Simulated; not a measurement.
SiO2:

```xyz
12
Lattice="5.0691 0.0000 0.0000 -2.5345 4.3899 0.0000 0.0000 0.0000 8.5585" Properties=species:S:1:pos:R:3 pbc="T T T"
Si    0.0000    2.9266    3.7411
Si    0.0000    2.9266    0.5381
Si    2.5345    1.4633    4.8174
Si    2.5345    1.4633    8.0204
O     2.1354    0.0000    0.0000
O     0.0000    2.9266    2.1396
O     2.5345    1.4633    6.4189
O    -1.4668    2.5406    4.2792
O     1.4668    2.5406    0.0000
O     2.9337    0.0000    4.2792
O     1.0677    1.8493    4.2792
O    -1.0677    1.8493    0.0000
```

The cell comes from a database or a generator and needn't be the stable form of this composition.

Base run:

* Program: an electronic-structure code
* Functional: r2SCAN
* Potentials or basis: all-electron LAPW, scalar-relativistic
* Cutoff: 518 eV (chosen from the basis error)
* Basis error allowed: 0.002 eV/atom
* k mesh: 6 × 6 × 3
* Occupations: fermi-dirac, width 0.05 eV
* Spin: no spin polarisation

Its results: band gap on the k mesh 6.21 eV, indirect (least direct gap 6.22 eV); pressure 0.1 GPa; largest force 0.034 eV/Å.

Q: The run is repeated on the same cell with these changes: functional from r2SCAN to LDA. What comes out?

A: Band gap on the k mesh 5.41 eV, indirect (least direct gap 5.43 eV); pressure -1.3 GPa; largest force 0.049 eV/Å.

r2SCAN gives the wider gap, since meta-GGAs in the generalised Kohn-Sham scheme recover part of the derivative discontinuity.

A k mesh can miss the band edges.

Wall-clock times with 12 atoms in the input: r2SCAN band structure, 33 s; LDA band structure, 34 s. They ran on 8 threads of AMD EPYC 9R45 (Zen 5). Launch command: `dft run input.yaml --threads 8 --pin off --max-ram 24576MiB --backend cpu --events-out ev --progress --plain --runs-dir out`. The times give a sense of scale, and aren't a controlled comparison. The hosts were shared with other jobs. The program was a development build.
